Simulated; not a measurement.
**InCl: a listed cell, distorted in several ways**

A set of self-consistent runs on InCl under further strains and shifts, distortions that keep the symmetry, other functionals, to map its energy surface near the listed cell.

Program: an electronic-structure code. Level of theory: DFT PBEsol, scalar-relativistic, plane waves, PAW. These are calculated values, not measurements.

### 1 Starting point

Symmetry: Cmcm, No. 63, orthorhombic system. Conventional cell: a = 4.327 Å, b = 12.215 Å, c = 4.434 Å, α = 90.00°, β = 90.00°, γ = 90.00°. In (site symmetry m2m) is surrounded by 5 Cl at 2.82 to 3.16 Å. Around Cl (site symmetry m2m) lie 5 In at 2.82 to 3.16 Å.

As a file:

```xyz
4
Lattice="2.1634 -6.1076 0.0000 2.1634 6.1076 0.0000 0.0000 0.0000 4.4337" Properties=species:S:1:pos:R:3 pbc="T T T"
In    2.1634    1.3400    3.3253
In    2.1634   -1.3400    1.1084
Cl    2.1634   -4.1584    1.1084
Cl    2.1634    4.1584    3.3253
```

The structure comes from the Materials Project (structure only).

### 2 A distortion of lower symmetry

The change: strain xx, yy, zz, yz, xz, xy = +0.0, -3.2, -0.4, +0.0, +0.0, +0.0 %; atoms moved by 0.06 Å root mean square, at most 0.08 Å.

Input file input.yaml:

```yaml
crystal:
  lattice:
    - [2.1651857182, -5.9141620312, 0.0]
    - [2.1637198854, 5.9136428065, 0.0]
    - [0.0, 0.0, 4.4163607168]
  atoms:
    - { symbol: In, position: [0.3825372185, 0.5920129315, 0.7503073193] }
    - { symbol: In, position: [0.6174627815, 0.4079870685, 0.2503073193] }
    - { symbol: Cl, position: [0.8352136996, 0.1565045335, 0.2496926807] }
    - { symbol: Cl, position: [0.1647863004, 0.8434954665, 0.7496926807] }
basis:
  ecutwfc: 420
kpoints:
  mp_grid: { grid: [8, 8, 6] }
hamiltonian:
  xc: pbesol
scf:
  occupations: { method: gaussian, width: 0.02 }
output:
  forces: true
  stress: true
  eigenvalues: true
```

Command:

```bash
$ dft run input.yaml --threads 1 --pin off --max-ram 1331MiB --backend cpu --events-out ev --progress --plain --runs-dir out
```

The program printed, cut to the lines that bear on the results:

```text
Warning: RAYON_NUM_THREADS=1 ignored (pool sized by the plan → 1); use --threads N
[...]
Pseudopotentials: kind: paw
Pseudopotential: In, paw, valence charge 13, recommended cutoff 420 eV (normal), In.paw
Pseudopotential: Cl, paw, valence charge 7, recommended cutoff 420 eV (normal), Cl.paw
Functional definition: PBEsol
[...]
Crystal: 4 atoms, lattice volume = 113.062 Å³
Basis set: ecut = 420 eV, 2227 PW (Γ), exchange–correlation on 90×90×60 points (8 copies of the dense FFT grid, shifted against one another)
Bands: 24, of which v1, the nominal top of the filled ones, is band 20 counted from 1 (19 counted from 0)
Symmetry: 2 space group operations
Space group: P21 (ITA 4), of the structure as read, at distance tolerance 4.8e-5 Å
k-points: 136 of 384 (time reversal used)
[...]
SCF iter   1: F=—  HF=-13175.499548 eV  |F-HF|=—  |Δ(HF+E_count)|=         —  Δρ=4.72e-3  dr2=3.89e-2  ethr=1.77e-3  ⟨swp⟩=6.9  Hψ=14989  notcnv=0
[...]
SCF iter   7: F=-13175.484482 eV  HF=-13175.484482 eV  |F-HF|=7.93e-10  |Δ(HF+E_count)|=   9.58e-8  Δρ=2.88e-6  dr2=8.11e-9  ethr=2.50e-10  ⟨swp⟩=5.2  Hψ=11896  notcnv=0
[...]
SCF converged after 7 iterations
Free energy (F): -13175.484482 eV
[...]
E sigma→0 (E₀):  -13175.484482 eV
Fermi energy:    6.144352 eV
[...]
--- Forces (eV/Å), atoms counted from 1 ---
  atom   1  In    -0.00045988     0.11849340    -0.00006448
  atom   2  In     0.00045988    -0.11849340    -0.00006448
  atom   3  Cl     0.02267295    -0.16118483     0.00006462
  atom   4  Cl    -0.02267295     0.16118483     0.00006462
[...]
--- Stress (GPa, compression-positive) ---
       -1.131599      -0.076825       0.000000
       -0.076825       0.045053       0.000000
        0.000000       0.000000      -0.827861
  P = ⅓ Tr σ = -0.6381 GPa (-6.381 kbar)
--- Band table (eV; the first three rows and the last of 136) ---
  k-point 0: bands = ["-9.7750", "-9.4847", "-8.4209", "-8.3826", "-8.3342", "-8.3287", "-8.3100", "-8.2893", "-8.2708", "-8.2546", "-8.1730", "-8.0629", "0.5950", "1.1662", "1.3808", "1.7309", "2.0054", "2.6059", "2.7387", "4.7363", "9.1814", "9.4997", "9.5097", "10.3076"]
[...]
```

It took 72 s on 1 thread of an x86-64 CPU, shared host; peak memory 0.57 GiB.

### 3 A distortion of lower symmetry

What differs from the listed cell: strain xx, yy, zz, yz, xz, xy = +2.2, +2.2, -0.8, +0.0, +0.0, +0.4 %; atoms moved by 0.10 Å root mean square, at most 0.14 Å.

Input file input.yaml:

```yaml
crystal:
  lattice:
    - [2.1840193429, -6.229908854, 0.0]
    - [2.23886592, 6.2493365092, 0.0]
    - [0.0, 0.0, 4.3977835286]
  atoms:
    - { symbol: In, position: [0.3844681739, 0.6048589857, 0.7441688755] }
    - { symbol: In, position: [0.6155318261, 0.3951410143, 0.2441688755] }
    - { symbol: Cl, position: [0.8641221161, 0.192424544, 0.2558311245] }
    - { symbol: Cl, position: [0.1358778839, 0.807575456, 0.7558311245] }
basis:
  ecutwfc: 420
kpoints:
  mp_grid: { grid: [8, 8, 6] }
hamiltonian:
  xc: pbesol
scf:
  occupations: { method: gaussian, width: 0.02 }
output:
  forces: true
  stress: true
  eigenvalues: true
```

Command:

```bash
$ dft run input.yaml --threads 1 --pin off --max-ram 1331MiB --backend cpu --events-out ev --progress --plain --runs-dir out
```

The program printed, cut to the lines that bear on the results:

```text
Warning: RAYON_NUM_THREADS=1 ignored (pool sized by the plan → 1); use --threads N
[...]
[... 4 set-up lines as earlier in the session ...]
[...]
Crystal: 4 atoms, lattice volume = 121.364 Å³
Basis set: ecut = 420 eV, 2399 PW (Γ), exchange–correlation on 90×90×60 points (8 copies of the dense FFT grid, shifted against one another)
Bands: 24, of which v1, the nominal top of the filled ones, is band 20 counted from 1 (19 counted from 0)
[... 1 set-up line as earlier in the session ...]
Space group: P21 (ITA 4), of the structure as read, at distance tolerance 5.0e-5 Å
k-points: 136 of 384 (time reversal used)
[...]
SCF iter   1: F=—  HF=-13175.442860 eV  |F-HF|=—  |Δ(HF+E_count)|=         —  Δρ=4.40e-3  dr2=3.69e-2  ethr=1.77e-3  ⟨swp⟩=6.9  Hψ=14732  notcnv=0
[...]
SCF iter   7: F=-13175.428362 eV  HF=-13175.428362 eV  |F-HF|=1.44e-9  |Δ(HF+E_count)|=   1.24e-7  Δρ=2.12e-6  dr2=8.55e-9  ethr=2.50e-10  ⟨swp⟩=5.0  Hψ=12631  notcnv=0
[...]
SCF converged after 7 iterations
Free energy (F): -13175.428362 eV
[...]
E sigma→0 (E₀):  -13175.428362 eV
Fermi energy:    5.334150 eV
[...]
--- Forces (eV/Å), atoms counted from 1 ---
  atom   1  In    -0.01402205     0.14544579     0.00133733
  atom   2  In     0.01402205    -0.14544579     0.00133733
  atom   3  Cl    -0.10773925    -0.11071514    -0.00134081
  atom   4  Cl     0.10773925     0.11071514    -0.00134081
[...]
--- Stress (GPa, compression-positive) ---
       -1.725445       0.141896       0.000000
        0.141895      -1.286361      -0.000000
        0.000000      -0.000000      -1.499507
  P = ⅓ Tr σ = -1.5038 GPa (-15.038 kbar)
--- Band table (eV; the first three rows and the last of 136) ---
[... band rows left out ...]
[...]
```

It took 65 s on 1 thread of an x86-64 CPU, shared host; peak memory 0.58 GiB.

Sizes of the forces (eV/Å): In1 0.15, In2 0.15, Cl3 0.15, Cl4 0.15.

### 4 A change within the space group

Against the listed cell: strain xx, yy, zz, yz, xz, xy = -5.1, +0.9, -5.0, +0.0, +0.0, +0.0 %; atoms moved by 0.06 Å root mean square, at most 0.07 Å.

Input file input.yaml:

```yaml
crystal:
  lattice:
    - [2.0521921085, -6.1633993761, 0.0]
    - [2.0521921085, 6.1633993761, 0.0]
    - [0.0, 0.0, 4.2106372006]
  atoms:
    - { symbol: In, position: [0.3935878421, 0.6064121579, 0.75] }
    - { symbol: In, position: [0.6064121579, 0.3935878421, 0.25] }
    - { symbol: Cl, position: [0.8465466695, 0.1534533305, 0.25] }
    - { symbol: Cl, position: [0.1534533305, 0.8465466695, 0.75] }
basis:
  ecutwfc: 420
kpoints:
  mp_grid: { grid: [8, 8, 6] }
hamiltonian:
  xc: pbesol
scf:
  occupations: { method: gaussian, width: 0.02 }
output:
  forces: true
  stress: true
  eigenvalues: true
```

Command:

```bash
$ dft run input.yaml --threads 1 --pin off --max-ram 1331MiB --backend cpu --events-out ev --progress --plain --runs-dir out
```

The program printed, cut to the lines that bear on the results:

```text
Warning: RAYON_NUM_THREADS=1 ignored (pool sized by the plan → 1); use --threads N
[...]
[... 4 set-up lines as earlier in the session ...]
[...]
Crystal: 4 atoms, lattice volume = 106.516 Å³
Basis set: ecut = 420 eV, 2065 PW (Γ), exchange–correlation on 90×90×60 points (8 copies of the dense FFT grid, shifted against one another)
Bands: 24, of which v1, the nominal top of the filled ones, is band 20 counted from 1 (19 counted from 0)
Symmetry: 8 space group operations
Space group: Cmcm (ITA 63), of the structure as read, at distance tolerance 4.7e-5 Å
k-points: 84 of 384
[...]
SCF iter   1: F=—  HF=-13175.472157 eV  |F-HF|=—  |Δ(HF+E_count)|=         —  Δρ=4.73e-3  dr2=3.59e-2  ethr=1.77e-3  ⟨swp⟩=6.8  Hψ=9308  notcnv=0
[...]
SCF iter   7: F=-13175.458078 eV  HF=-13175.458078 eV  |F-HF|=4.57e-10  |Δ(HF+E_count)|=   7.14e-8  Δρ=2.53e-6  dr2=5.54e-9  ethr=2.50e-10  ⟨swp⟩=4.2  Hψ=6654  notcnv=0
[...]
SCF converged after 7 iterations
Free energy (F): -13175.458078 eV
[...]
E sigma→0 (E₀):  -13175.458078 eV
Fermi energy:    7.016606 eV
[...]
--- Forces (eV/Å), atoms counted from 1 ---
  atom   1  In     0.00000000    -0.01430082     0.00000000
  atom   2  In    -0.00000000     0.01430082     0.00000000
  atom   3  Cl    -0.00000000     0.18572484     0.00000000
  atom   4  Cl     0.00000000    -0.18572484     0.00000000
[...]
--- Stress (GPa, compression-positive) ---
        1.976022      -0.000000       0.000000
       -0.000000      -0.535185      -0.000000
        0.000000      -0.000000       1.962548
  P = ⅓ Tr σ = 1.1345 GPa (11.345 kbar)
--- Band table (eV; the first three rows and the last of 84) ---
[... band rows left out ...]
[...]
```

Wall time 24 s (1 thread of an x86-64 CPU, shared host); peak memory 0.49 GiB.

### 5 Changed: xc_grid 1, mp_grid.grid [10, 10, 8], xc lda, ecutwfc left out

input.yaml: that of step 4 with these lines changed.

```diff
@@ -11,7 +11,7 @@
 basis:
-  ecutwfc: 420
+  xc_grid: 1
 kpoints:
-  mp_grid: { grid: [8, 8, 6] }
+  mp_grid: { grid: [10, 10, 8] }
 hamiltonian:
-  xc: pbesol
+  xc: lda
 scf:
@@ -20,3 +20,3 @@
   forces: true
+  eigenvalues: true
   stress: true
-  eigenvalues: true
```

Command:

```bash
$ dft run input.yaml --threads 1 --pin off --max-ram 1331MiB --backend cpu --events-out ev --progress --plain --runs-dir out
```

The program printed, cut to the lines that bear on the results:

```text
Warning: RAYON_NUM_THREADS=1 ignored (pool sized by the plan → 1); use --threads N
[...]
[... 3 set-up lines as earlier in the session ...]
Functional definition: SPW92
[...]
Crystal: 4 atoms, lattice volume = 106.516 Å³
Basis set: ecut = 420 eV, 2065 PW (Γ)
Bands: 24, of which v1, the nominal top of the filled ones, is band 20 counted from 1 (19 counted from 0)
[... 2 set-up lines as earlier in the session ...]
k-points: 155 of 800
[...]
SCF iter   1: F=—  HF=-13005.490888 eV  |F-HF|=—  |Δ(HF+E_count)|=         —  Δρ=7.06e-3  dr2=5.88e-2  ethr=1.77e-3  ⟨swp⟩=6.9  Hψ=17127  notcnv=0
[...]
SCF iter   7: F=-13005.466426 eV  HF=-13005.466426 eV  |F-HF|=8.21e-9  |Δ(HF+E_count)|=   1.64e-8  Δρ=3.05e-6  dr2=1.09e-8  ethr=2.50e-10  ⟨swp⟩=4.1  Hψ=13159  notcnv=0
[...]
SCF converged after 7 iterations
Free energy (F): -13005.466426 eV
[...]
E sigma→0 (E₀):  -13005.466426 eV
Fermi energy:    6.766469 eV
[...]
--- Forces (eV/Å), atoms counted from 1 ---
  atom   1  In     0.00000000     0.05007430     0.00000000
  atom   2  In    -0.00000000    -0.05007430     0.00000000
  atom   3  Cl    -0.00000000     0.19019531     0.00000000
  atom   4  Cl     0.00000000    -0.19019531     0.00000000
[...]
--- Stress (GPa, compression-positive) ---
        0.223699      -0.000000       0.000000
       -0.000000      -2.117440      -0.000000
        0.000000      -0.000000       0.127178
  P = ⅓ Tr σ = -0.5889 GPa (-5.889 kbar)
--- Band table (eV; the first three rows and the last of 155) ---
  k-point 0: bands = ["-9.4538", "-9.1581", "-7.8456", "-7.8243", "-7.7747", "-7.7521", "-7.7519", "-7.7222", "-7.7145", "-7.7099", "-7.6296", "-7.5313", "0.7822", "1.8638", "1.9808", "2.0562", "2.3771", "2.7882", "2.8643", "4.8160", "9.2163", "10.6797", "10.7937", "10.8584"]
[...]
```

It took 44 s on 1 thread of an x86-64 CPU, shared host; peak memory 0.57 GiB.

| run | ending | energy change | pressure (GPa) | gap (eV) | force (eV/Å) | cycles | time |
| --- | --- | --- | --- | --- | --- | --- | --- |
| step 4 | converged | - | 1.1 | 0.49 | 0.19 | 7 | 24 s |
| variant | converged | not comparable | -0.6 | 0.60 | 0.19 | 7 | 44 s |

Total energies don't compare across a change of functional; the pressure goes from 1.1 to -0.6 GPa and the gap on the mesh goes from 0.49 to 0.60 eV. The numerical grids and k-point mesh changed too. Cost: 44 s against 24 s.

### 6 A distortion that keeps the symmetry

The change: strain xx, yy, zz, yz, xz, xy = -2.5, +5.0, +0.6, +0.0, +0.0, +0.0 %; atoms moved by 0.15 Å root mean square, at most 0.17 Å.

Input file input.yaml:

```yaml
crystal:
  lattice:
    - [2.108311638, -6.415827999, 0.0]
    - [2.108311638, 6.415827999, 0.0]
    - [0.0, 0.0, 4.4620721274]
  atoms:
    - { symbol: In, position: [0.3761087416, 0.6238912584, 0.75] }
    - { symbol: In, position: [0.6238912584, 0.3761087416, 0.25] }
    - { symbol: Cl, position: [0.850434643, 0.149565357, 0.25] }
    - { symbol: Cl, position: [0.149565357, 0.850434643, 0.75] }
basis:
  ecutwfc: 420
kpoints:
  mp_grid: { grid: [8, 8, 6] }
hamiltonian:
  xc: pbesol
scf:
  occupations: { method: gaussian, width: 0.02 }
output:
  forces: true
  stress: true
  eigenvalues: true
  populations: true
```

Command:

```bash
$ dft run input.yaml --threads 1 --pin off --max-ram 1331MiB --backend cpu --events-out ev --progress --plain --runs-dir out
```

The program printed, cut to the lines that bear on the results:

```text
Warning: RAYON_NUM_THREADS=1 ignored (pool sized by the plan → 1); use --threads N
[...]
[... 4 set-up lines as earlier in the session ...]
[...]
Crystal: 4 atoms, lattice volume = 120.713 Å³
Basis set: ecut = 420 eV, 2357 PW (Γ), exchange–correlation on 96×96×60 points (8 copies of the dense FFT grid, shifted against one another)
Bands: 24, of which v1, the nominal top of the filled ones, is band 20 counted from 1 (19 counted from 0)
[... 1 set-up line as earlier in the session ...]
Space group: Cmcm (ITA 63), of the structure as read, at distance tolerance 4.9e-5 Å
k-points: 84 of 384
[...]
SCF iter   1: F=—  HF=-13175.411236 eV  |F-HF|=—  |Δ(HF+E_count)|=         —  Δρ=4.14e-3  dr2=3.22e-2  ethr=1.77e-3  ⟨swp⟩=6.9  Hψ=9016  notcnv=0
[...]
SCF iter   7: F=-13175.398228 eV  HF=-13175.398228 eV  |F-HF|=1.98e-10  |Δ(HF+E_count)|=   1.15e-7  Δρ=3.12e-6  dr2=1.89e-8  ethr=2.50e-10  ⟨swp⟩=4.5  Hψ=7899  notcnv=0
[...]
SCF converged after 7 iterations
Free energy (F): -13175.398228 eV
[...]
E sigma→0 (E₀):  -13175.398228 eV
Fermi energy:    5.537623 eV
[...]
--- Forces (eV/Å), atoms counted from 1 ---
  atom   1  In     0.00000000    -0.17032846     0.00000000
  atom   2  In     0.00000000     0.17032846     0.00000000
  atom   3  Cl     0.00000000     0.18938399     0.00000000
  atom   4  Cl     0.00000000    -0.18938399     0.00000000
[...]
--- Stress (GPa, compression-positive) ---
        0.168659       0.000000       0.000000
        0.000000      -1.489777       0.000000
        0.000000       0.000000      -0.257643
  P = ⅓ Tr σ = -0.5263 GPa (-5.263 kbar)
--- Band table (eV; the first three rows and the last of 84) ---
[... band rows left out ...]
[...]
--- Löwdin populations: 4 sites ---
  site symbol       q [e]
     0     In     12.7267
     1     In     12.7267
     2     Cl      7.2396
     3     Cl      7.2396
  spilling = 0.001683 (of n_electrons = 40.000000)
```

It took 36 s on 1 thread of an x86-64 CPU, shared host; peak memory 0.51 GiB.

By site:

| atom | Löwdin electrons |
| --- | --- |
| In1 | 12.73 |
| In2 | 12.73 |
| Cl3 | 7.24 |
| Cl4 | 7.24 |

### 7 Functional and cell changed: PBE

The change: strain xx, yy, zz, yz, xz, xy = +3.3, +3.3, +3.3, +0.0, +0.0, +0.0 %.

Input file input.yaml:

```yaml
crystal:
  lattice:
    - [2.2346995683, -6.3088222049, 0.0]
    - [2.2346995683, 6.3088222049, 0.0]
    - [0.0, 0.0, 4.5797424317]
  atoms:
    - { symbol: In, position: [0.39030126, 0.60969874, 0.75] }
    - { symbol: In, position: [0.60969874, 0.39030126, 0.25] }
    - { symbol: Cl, position: [0.8404269, 0.1595731, 0.25] }
    - { symbol: Cl, position: [0.1595731, 0.8404269, 0.75] }
basis:
  ecutwfc: 420
kpoints:
  mp_grid: { grid: [8, 8, 6] }
hamiltonian:
  xc: pbe
scf:
  occupations: { method: gaussian, width: 0.02 }
output:
  forces: true
  stress: true
  eigenvalues: true
  populations: true
```

Command:

```bash
$ dft run input.yaml --threads 1 --pin off --max-ram 1331MiB --backend cpu --events-out ev --progress --plain --runs-dir out
```

The program printed, cut to the lines that bear on the results:

```text
Warning: RAYON_NUM_THREADS=1 ignored (pool sized by the plan → 1); use --threads N
[...]
[... 3 set-up lines as earlier in the session ...]
Functional definition: PBE
[...]
Crystal: 4 atoms, lattice volume = 129.133 Å³
Basis set: ecut = 420 eV, 2533 PW (Γ), exchange–correlation on 90×90×64 points (8 copies of the dense FFT grid, shifted against one another)
Bands: 24, of which v1, the nominal top of the filled ones, is band 20 counted from 1 (19 counted from 0)
[... 1 set-up line as earlier in the session ...]
Space group: Cmcm (ITA 63), of the structure as read, at distance tolerance 5.1e-5 Å
k-points: 84 of 384
[...]
SCF iter   1: F=—  HF=-13358.014834 eV  |F-HF|=—  |Δ(HF+E_count)|=         —  Δρ=9.29e-4  dr2=1.49e-3  ethr=1.77e-3  ⟨swp⟩=6.8  Hψ=8936  notcnv=0
[...]
SCF iter   6: F=-13358.012877 eV  HF=-13358.012877 eV  |F-HF|=2.04e-8  |Δ(HF+E_count)|=   4.45e-7  Δρ=7.83e-6  dr2=7.01e-8  ethr=2.50e-10  ⟨swp⟩=6.1  Hψ=9376  notcnv=0
[...]
SCF converged after 6 iterations
Free energy (F): -13358.012877 eV
[...]
E sigma→0 (E₀):  -13358.012877 eV
Fermi energy:    4.738191 eV
[...]
--- Forces (eV/Å), atoms counted from 1 ---
  atom   1  In     0.00000000     0.25729575     0.00000000
  atom   2  In     0.00000000    -0.25729575    -0.00000000
  atom   3  Cl     0.00000000    -0.02258933     0.00000000
  atom   4  Cl     0.00000000     0.02258933    -0.00000000
[...]
--- Stress (GPa, compression-positive) ---
       -0.975289       0.000000       0.000000
        0.000000      -0.950088      -0.000000
        0.000000      -0.000000      -0.973059
  P = ⅓ Tr σ = -0.9661 GPa (-9.661 kbar)
--- Band table (eV; the first three rows and the last of 84) ---
[... band rows left out ...]
[...]
--- Löwdin populations: 4 sites ---
  site symbol       q [e]
     0     In     12.6570
     1     In     12.6570
     2     Cl      7.3133
     3     Cl      7.3133
  spilling = 0.001481 (of n_electrons = 40.000000)
```

It took 35 s on 1 thread of an x86-64 CPU, shared host; peak memory 0.51 GiB.

Per atom:

| atom | Löwdin electrons |
| --- | --- |
| In1 | 12.66 |
| In2 | 12.66 |
| Cl3 | 7.31 |
| Cl4 | 7.31 |

### 8 Summary of results

```
step                                  case  energy (meV/atom)  pressure (GPa)  largest force (eV/Å)  gap on the mesh (eV)
   2        a distortion of lower symmetry               +0.0            -0.6                  0.16                  0.84
   3        a distortion of lower symmetry              +14.0            -1.5                  0.15                  1.15
   4       a change within the space group               +6.6             1.1                  0.19                  0.49
   6  a distortion that keeps the symmetry              +21.6            -0.5                  0.19                  1.34
   7      functional and cell changed: PBE                n/a            -1.0                  0.26                  1.54
```

Energies are counted from step 2, with the smearing taken to zero. Other atoms or functionals have another zero of energy (n/a). 

What this shows: Among the distorted cells of the listed formula and level the largest force, 0.19 eV/Å, comes in step 6, shared by 2 atoms. Among the distorted cells of the listed formula and level the gap runs from 0.49 eV to 1.34 eV.

These are semilocal Kohn-Sham gaps, which aren't the measured quantity. Such gaps usually fall short of the measured ones.
